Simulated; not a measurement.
Runs of the program on TiS. The structure is hexagonal, space group P-6m2 (No. 187). The conventional cell has a = 3.267 Å, b = 3.267 Å, c = 3.217 Å, α = 90.00°, β = 90.00°, γ = 120.00°. Ti (site symmetry -6m2) is surrounded by 6 S at 2.48 Å. S (site symmetry -6m2) is surrounded by 6 Ti at 2.48 Å. The cell comes from a database or a generator and needn't be the stable form of this composition.

```tsv
task	level	U	k mesh	cutoff (eV)	smearing	basis error allowed	mesh quality	gap on the mesh (eV)	pressure (GPa)
single point	PBEsol	-	9 × 9 × 8	244	gaussian 0.02 eV	0.001 eV/atom	not flagged	none	-5.5
single point	LDA	-	9 × 9 × 8	244	gaussian 0.1 eV	0.001 eV/atom	not flagged	none	(a)
single point	PBEsol	-	9 × 9 × 8	244	gaussian 0.1 eV	0.001 eV/atom	not flagged	none	-5.5
single point	PBE	-	6 × 6 × 6	225	fermi-dirac 0.04 eV	0.002 eV/atom	coarse	none	0.2
phonons	RPBE+D3(BJ)+U	Ti d U = 2 eV	7 × 7 × 6	260	fermi-dirac 0.05 eV	0.001 eV/atom	coarse	none	-
```

Alike in all rows: potentials or basis all-electron LAPW, scalar-relativistic; no spin polarisation; cell as given.

Estimate the missing entries.

(a) -9.1.

Caveats: some runs use coarse meshes; the k mesh is thin for a metal, which can move the energy by tens of meV per atom (some runs); a metal's response needs a denser mesh (some runs); U is the effective U less J, on atomic orbitals that reach past the spheres (some runs); U without spin polarisation on a metal has little footing (some runs); pairwise dispersion overbinds metals, which lowers pressure and volume (some runs).

A gap of «none» marks a metal or a gap under the smearing width.

Wall-clock times: PBE single point (2 atoms), 5.9 s; PBEsol single point (2 runs, 2 atoms), 13 to 14 s each; LDA single point (2 atoms), 14 s; RPBE+D3(BJ)+U phonon run, 87 s. They ran on one thread of Arm Neoverse V1. Launch command: `dft run input.yaml --threads 1 --pin off --max-ram 3072MiB --backend cpu --events-out ev --progress --plain --runs-dir out`. The times give a sense of scale, and aren't a controlled comparison. The hosts were shared, so the times are rough. The program was a development build.
